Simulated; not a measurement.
**Al3Cu: how the occupation rule moves the results**

All numbers below come from DFT PBE, scalar-relativistic, plane waves, PAW.

```yaml
crystal:
  lattice:
    - [2.77841, 0.00000, 0.00000]
    - [0.00000, 2.77841, 0.00000]
    - [0.00000, 0.00000, 7.51340]
  atoms:
    - { symbol: Al, position: [0.00000, 0.00000, 0.50000] }
    - { symbol: Al, position: [0.50000, 0.50000, 0.22612] }
    - { symbol: Al, position: [0.50000, 0.50000, 0.77388] }
    - { symbol: Cu, position: [0.00000, 0.00000, 0.00000] }
```

- plane-wave cutoff: 420 eV
- Γ-centred k-mesh: 16×16×6
- spin treatment: unpolarised

The atoms stay fixed while the occupation rule is varied. ΔE is the energy extrapolated to zero smearing, less that of the reference run (16×16×6 Γ-centred mesh, Gaussian smearing 0.1 eV). The cell isn't necessarily relaxed at this level. Pressure is positive in compression.

| rule, width (eV) | ΔE (meV/atom) | ΔF, free energy (meV/atom) | P (GPa) | largest change of a force component (eV/Å) |
| --- | --- | --- | --- | --- |
| Gaussian 0.1 | ? | ? | ? | ? |
| Gaussian 0.01 | -0.02 | 1.17 | 3.82 | 0.015 |
| Gaussian 0.02 | -0.01 | 1.15 | 3.82 | 0.015 |
| Gaussian 0.2 | ? | ? | ? | ? |
| Gaussian 0.3 | -0.95 | -8.22 | 3.91 | 0.018 |
| Fermi–Dirac 0.01 | -0.01 | 1.12 | 3.82 | 0.014 |
| Fermi–Dirac 0.05 | ? | ? | ? | ? |
| Fermi–Dirac 0.2 | -1.99 | -23.4 | 3.99 | 0.029 |
| Fermi–Dirac 0.5 | 1.66 | -142 | 4.94 | 0.083 |
| Methfessel–Paxton 0.02 | ? | ? | ? | ? |
| Methfessel–Paxton 0.05 | 0.01 | 1.21 | 3.82 | 0.017 |
| cold 0.2 | -0.29 | 0.53 | 3.85 | 0.001 |
| tetrahedron | -3.47 | -2.28 | 3.79 | 0.006 |

(1) Fill in the withheld rows.

Results:

(1) The withheld rows:

```
      rule, width (eV)  ΔE (meV/atom)  ΔF, free energy (meV/atom) P (GPa) largest change of a force component (eV/Å)
          Gaussian 0.1           0.00                        0.00     3.84                                       0.000
          Gaussian 0.2          -0.35                       -3.32     3.88                                       0.011
      Fermi–Dirac 0.05          -0.08                       -0.73     3.85                                       0.002
Methfessel–Paxton 0.02          -0.01                        1.18     3.82                                       0.016
```

Timing: 13 timed runs behind this (PBE single point; inputs of 4 atoms) took 7.4 to 13 s of wall time each (median 10 s), on one thread of Arm Neoverse V2. Launch command: `dft run input.yaml --threads 1 --pin off --max-ram 2560MiB --backend cpu --events-out ev --progress --plain --runs-dir out`. The hosts were shared, and the program was a development build.
